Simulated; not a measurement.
# Bands of NbGa$_{3}$

```
Nb Ga
1.0
    -1.89650    1.89650    4.35245
     1.89650   -1.89650    4.35245
     1.89650    1.89650   -4.35245
Nb Ga
1 3
Cartesian
  0.0000 0.0000 0.0000
  0.0000 0.0000 4.3525
  0.0000 1.8965 2.1762
  1.8965 0.0000 2.1762
```

Atom numbers follow the list: Nb1, Ga2, Ga3, Ga4.

The conventional cell has a = 3.793 Å, b = 3.793 Å, c = 8.705 Å, α = 90.00°, β = 90.00°, γ = 90.00°. Around Nb (atom 1) lie 12 Ga at 2.68 to 2.89 Å. Around Ga (atom 2) lie 4 Nb at 2.68 Å and 8 Ga at 2.89 Å. Around Ga (atom 3) lie 8 Ga at 2.68 to 2.89 Å and 4 Nb at 2.89 Å.

The structure is an experimental refinement, used without relaxation.

Computed with DFT, PBE, all-electron LAPW, scalar-relativistic.

The runs use a Γ-centred 14×14×14 k mesh, Fermi–Dirac smearing of 0.05 eV, basis error target 0.5 meV/atom, no spin polarisation.

Points in fractions of the reciprocal vectors of this cell: Γ (0, 0, 0), X (0, 0, 0.5), P (0.25, 0.25, 0.25), N (0, 0.5, 0), M (0.5, 0.5, -0.5), S (0.297, 0.703, -0.297), S0 (-0.297, 0.297, 0.297). The path joins them by straight lines in the order Γ–X–P–N–Γ–M–S–S0–Γ; legs that retrace an earlier one aren't tabulated. Energies are in eV from the Fermi level.

Metal or insulator at this level of theory?

No gap opens: metallic or semimetallic.

Tabulate bands 43 to 49, counted from the lowest band of the run, along the path.


```json
{"k (1/Å)": "0.00", "point": "Γ", "band 43": "-2.67", "band 44": "-2.35", "band 45": "-2.35", "band 46": "-0.25", "band 47": "0.36", "band 48": "1.69", "band 49": "1.69"}
{"k (1/Å)": "0.17", "point": "", "band 43": "-2.94", "band 44": "-2.74", "band 45": "-2.13", "band 46": "-0.40", "band 47": "0.46", "band 48": "1.82", "band 49": "1.96"}
{"k (1/Å)": "0.33", "point": "", "band 43": "-3.87", "band 44": "-2.90", "band 45": "-1.77", "band 46": "-1.63", "band 47": "1.60", "band 48": "2.02", "band 49": "2.06"}
{"k (1/Å)": "0.50", "point": "", "band 43": "-4.28", "band 44": "-3.06", "band 45": "-2.56", "band 46": "-1.62", "band 47": "1.83", "band 48": "2.17", "band 49": "2.37"}
{"k (1/Å)": "0.67", "point": "", "band 43": "-4.44", "band 44": "-3.17", "band 45": "-2.67", "band 46": "-1.78", "band 47": "1.43", "band 48": "2.02", "band 49": "2.13"}
{"k (1/Å)": "0.84", "point": "", "band 43": "-4.52", "band 44": "-3.21", "band 45": "-2.56", "band 46": "-2.05", "band 47": "0.60", "band 48": "1.74", "band 49": "2.62"}
{"k (1/Å)": "1.00", "point": "", "band 43": "-4.55", "band 44": "-3.21", "band 45": "-3.01", "band 46": "-2.26", "band 47": "0.97", "band 48": "1.50", "band 49": "2.74"}
{"k (1/Å)": "1.17", "point": "X", "band 43": "-4.55", "band 44": "-3.34", "band 45": "-3.21", "band 46": "-2.33", "band 47": "1.41", "band 48": "1.78", "band 49": "2.11"}
{"k (1/Å)": "1.22", "point": "", "band 43": "-4.60", "band 44": "-3.27", "band 45": "-3.20", "band 46": "-2.35", "band 47": "1.41", "band 48": "1.76", "band 49": "2.12"}
{"k (1/Å)": "1.27", "point": "", "band 43": "-4.72", "band 44": "-3.17", "band 45": "-3.09", "band 46": "-2.38", "band 47": "1.41", "band 48": "1.68", "band 49": "2.15"}
{"k (1/Å)": "1.33", "point": "", "band 43": "-4.86", "band 44": "-3.12", "band 45": "-2.86", "band 46": "-2.44", "band 47": "1.41", "band 48": "1.53", "band 49": "2.20"}
{"k (1/Å)": "1.38", "point": "", "band 43": "-5.00", "band 44": "-3.05", "band 45": "-2.61", "band 46": "-2.51", "band 47": "1.30", "band 48": "1.41", "band 49": "2.27"}
{"k (1/Å)": "1.43", "point": "", "band 43": "-5.10", "band 44": "-2.98", "band 45": "-2.60", "band 46": "-2.39", "band 47": "1.06", "band 48": "1.41", "band 49": "2.26"}
{"k (1/Å)": "1.48", "point": "", "band 43": "-5.17", "band 44": "-2.89", "band 45": "-2.70", "band 46": "-2.23", "band 47": "0.89", "band 48": "1.41", "band 49": "2.23"}
{"k (1/Å)": "1.53", "point": "P", "band 43": "-5.19", "band 44": "-2.79", "band 45": "-2.79", "band 46": "-2.17", "band 47": "0.82", "band 48": "1.41", "band 49": "2.22"}
{"k (1/Å)": "1.65", "point": "", "band 43": "-4.77", "band 44": "-2.93", "band 45": "-2.79", "band 46": "-2.09", "band 47": "0.77", "band 48": "1.38", "band 49": "2.11"}
{"k (1/Å)": "1.77", "point": "", "band 43": "-4.08", "band 44": "-3.18", "band 45": "-2.76", "band 46": "-1.87", "band 47": "0.55", "band 48": "1.39", "band 49": "2.22"}
{"k (1/Å)": "1.89", "point": "", "band 43": "-3.95", "band 44": "-2.88", "band 45": "-2.70", "band 46": "-1.56", "band 47": "0.32", "band 48": "1.37", "band 49": "2.09"}
{"k (1/Å)": "2.01", "point": "", "band 43": "-4.28", "band 44": "-2.63", "band 45": "-2.17", "band 46": "-1.20", "band 47": "0.30", "band 48": "1.32", "band 49": "2.08"}
{"k (1/Å)": "2.12", "point": "", "band 43": "-4.59", "band 44": "-2.56", "band 45": "-1.68", "band 46": "-0.85", "band 47": "0.71", "band 48": "1.27", "band 49": "2.22"}
{"k (1/Å)": "2.24", "point": "", "band 43": "-4.49", "band 44": "-2.53", "band 45": "-1.51", "band 46": "-0.57", "band 47": "1.20", "band 48": "1.58", "band 49": "2.40"}
{"k (1/Å)": "2.36", "point": "N", "band 43": "-4.41", "band 44": "-2.52", "band 45": "-1.48", "band 46": "-0.46", "band 47": "1.20", "band 48": "2.30", "band 49": "2.47"}
{"k (1/Å)": "2.49", "point": "", "band 43": "-4.27", "band 44": "-2.46", "band 45": "-1.52", "band 46": "-0.60", "band 47": "1.02", "band 48": "2.33", "band 49": "2.44"}
{"k (1/Å)": "2.62", "point": "", "band 43": "-3.95", "band 44": "-2.27", "band 45": "-1.64", "band 46": "-0.91", "band 47": "0.71", "band 48": "1.95", "band 49": "2.74"}
{"k (1/Å)": "2.75", "point": "", "band 43": "-3.57", "band 44": "-2.03", "band 45": "-1.88", "band 46": "-1.18", "band 47": "0.50", "band 48": "1.76", "band 49": "2.68"}
{"k (1/Å)": "2.88", "point": "", "band 43": "-3.21", "band 44": "-2.20", "band 45": "-1.99", "band 46": "-1.10", "band 47": "0.52", "band 48": "1.81", "band 49": "2.10"}
{"k (1/Å)": "3.01", "point": "", "band 43": "-2.99", "band 44": "-2.46", "band 45": "-2.16", "band 46": "-0.62", "band 47": "0.78", "band 48": "1.17", "band 49": "2.33"}
{"k (1/Å)": "3.13", "point": "", "band 43": "-2.77", "band 44": "-2.51", "band 45": "-2.30", "band 46": "-0.02", "band 47": "0.17", "band 48": "1.43", "band 49": "2.14"}
{"k (1/Å)": "3.26", "point": "Γ", "band 43": "-2.67", "band 44": "-2.35", "band 45": "-2.35", "band 46": "-0.25", "band 47": "0.36", "band 48": "1.69", "band 49": "1.69"}
{"k (1/Å)": "3.37", "point": "", "band 43": "-2.73", "band 44": "-2.33", "band 45": "-2.33", "band 46": "-0.12", "band 47": "0.36", "band 48": "1.63", "band 49": "1.63"}
{"k (1/Å)": "3.47", "point": "", "band 43": "-2.44", "band 44": "-2.26", "band 45": "-2.26", "band 46": "0.23", "band 47": "0.36", "band 48": "1.43", "band 49": "1.43"}
{"k (1/Å)": "3.57", "point": "", "band 43": "-2.15", "band 44": "-2.15", "band 45": "-1.82", "band 46": "0.37", "band 47": "0.74", "band 48": "1.13", "band 49": "1.13"}
{"k (1/Å)": "3.68", "point": "", "band 43": "-2.00", "band 44": "-2.00", "band 45": "-1.39", "band 46": "0.37", "band 47": "0.77", "band 48": "0.77", "band 49": "1.36"}
{"k (1/Å)": "3.78", "point": "", "band 43": "-1.83", "band 44": "-1.83", "band 45": "-1.18", "band 46": "0.38", "band 47": "0.43", "band 48": "0.43", "band 49": "2.04"}
{"k (1/Å)": "3.88", "point": "", "band 43": "-1.68", "band 44": "-1.68", "band 45": "-1.11", "band 46": "0.16", "band 47": "0.16", "band 48": "0.38", "band 49": "2.70"}
{"k (1/Å)": "3.99", "point": "M", "band 43": "-1.61", "band 44": "-1.61", "band 45": "-1.09", "band 46": "0.05", "band 47": "0.05", "band 48": "0.39", "band 49": "3.06"}
{"k (1/Å)": "4.08", "point": "", "band 43": "-1.77", "band 44": "-1.65", "band 45": "-0.86", "band 46": "-0.02", "band 47": "0.05", "band 48": "0.40", "band 49": "3.03"}
{"k (1/Å)": "4.18", "point": "", "band 43": "-1.89", "band 44": "-1.75", "band 45": "-0.51", "band 46": "-0.20", "band 47": "0.04", "band 48": "0.47", "band 49": "2.74"}
{"k (1/Å)": "4.27", "point": "", "band 43": "-1.89", "band 44": "-1.87", "band 45": "-0.46", "band 46": "-0.19", "band 47": "0.03", "band 48": "0.61", "band 49": "2.22"}
{"k (1/Å)": "4.37", "point": "", "band 43": "-2.07", "band 44": "-1.78", "band 45": "-0.75", "band 46": "-0.01", "band 47": "0.09", "band 48": "0.83", "band 49": "1.65"}
{"k (1/Å)": "4.47", "point": "", "band 43": "-2.24", "band 44": "-1.71", "band 45": "-1.05", "band 46": "-0.07", "band 47": "0.35", "band 48": "1.15", "band 49": "1.19"}
{"k (1/Å)": "4.56", "point": "", "band 43": "-2.38", "band 44": "-1.76", "band 45": "-1.33", "band 46": "-0.17", "band 47": "0.56", "band 48": "0.98", "band 49": "1.56"}
{"k (1/Å)": "4.66", "point": "S", "band 43": "-2.47", "band 44": "-1.99", "band 45": "-1.58", "band 46": "-0.31", "band 47": "0.75", "band 48": "1.04", "band 49": "2.04"}
{"k (1/Å)": "4.77", "point": "", "band 43": "-2.49", "band 44": "-2.47", "band 45": "-1.58", "band 46": "-0.39", "band 47": "0.93", "band 48": "1.24", "band 49": "2.24"}
{"k (1/Å)": "4.88", "point": "", "band 43": "-3.27", "band 44": "-2.51", "band 45": "-1.52", "band 46": "-0.44", "band 47": "1.10", "band 48": "1.73", "band 49": "2.31"}
{"k (1/Å)": "4.99", "point": "", "band 43": "-4.13", "band 44": "-2.52", "band 45": "-1.49", "band 46": "-0.46", "band 47": "1.19", "band 48": "2.31", "band 49": "2.31"}
{"k (1/Å)": "5.11", "point": "", "band 43": "-4.13", "band 44": "-2.52", "band 45": "-1.49", "band 46": "-0.46", "band 47": "1.19", "band 48": "2.31", "band 49": "2.31"}
{"k (1/Å)": "5.22", "point": "", "band 43": "-3.27", "band 44": "-2.51", "band 45": "-1.52", "band 46": "-0.44", "band 47": "1.10", "band 48": "1.73", "band 49": "2.31"}
{"k (1/Å)": "5.33", "point": "", "band 43": "-2.49", "band 44": "-2.47", "band 45": "-1.58", "band 46": "-0.39", "band 47": "0.93", "band 48": "1.24", "band 49": "2.24"}
{"k (1/Å)": "5.44", "point": "S0", "band 43": "-2.47", "band 44": "-1.99", "band 45": "-1.58", "band 46": "-0.31", "band 47": "0.75", "band 48": "1.04", "band 49": "2.04"}
{"k (1/Å)": "5.58", "point": "", "band 43": "-2.55", "band 44": "-2.48", "band 45": "-1.92", "band 46": "-0.62", "band 47": "1.17", "band 48": "1.24", "band 49": "2.28"}
{"k (1/Å)": "5.73", "point": "", "band 43": "-3.16", "band 44": "-2.33", "band 45": "-2.20", "band 46": "-1.01", "band 47": "1.05", "band 48": "1.88", "band 49": "1.91"}
{"k (1/Å)": "5.87", "point": "", "band 43": "-3.62", "band 44": "-2.45", "band 45": "-2.01", "band 46": "-1.42", "band 47": "0.77", "band 48": "1.72", "band 49": "2.60"}
{"k (1/Å)": "6.01", "point": "", "band 43": "-3.44", "band 44": "-2.65", "band 45": "-1.80", "band 46": "-1.52", "band 47": "0.62", "band 48": "1.82", "band 49": "2.51"}
{"k (1/Å)": "6.15", "point": "", "band 43": "-2.97", "band 44": "-2.76", "band 45": "-2.10", "band 46": "-0.88", "band 47": "0.82", "band 48": "1.31", "band 49": "2.27"}
{"k (1/Å)": "6.29", "point": "", "band 43": "-2.73", "band 44": "-2.63", "band 45": "-2.29", "band 46": "-0.14", "band 47": "0.29", "band 48": "1.35", "band 49": "2.31"}
{"k (1/Å)": "6.43", "point": "Γ", "band 43": "-2.67", "band 44": "-2.35", "band 45": "-2.35", "band 46": "-0.25", "band 47": "0.36", "band 48": "1.69", "band 49": "1.69"}
```

Cost: the run behind this (4 atoms in its input) needed 6.4 min of wall time on one thread of Arm Neoverse V1, with a peak memory of 2.1 GiB. Launch command: `dft run input.yaml --threads 1 --pin off --max-ram 4096MiB --backend cpu --events-out ev --progress --plain --runs-dir out`. The host was shared, so the time is rough. The program was a development build.
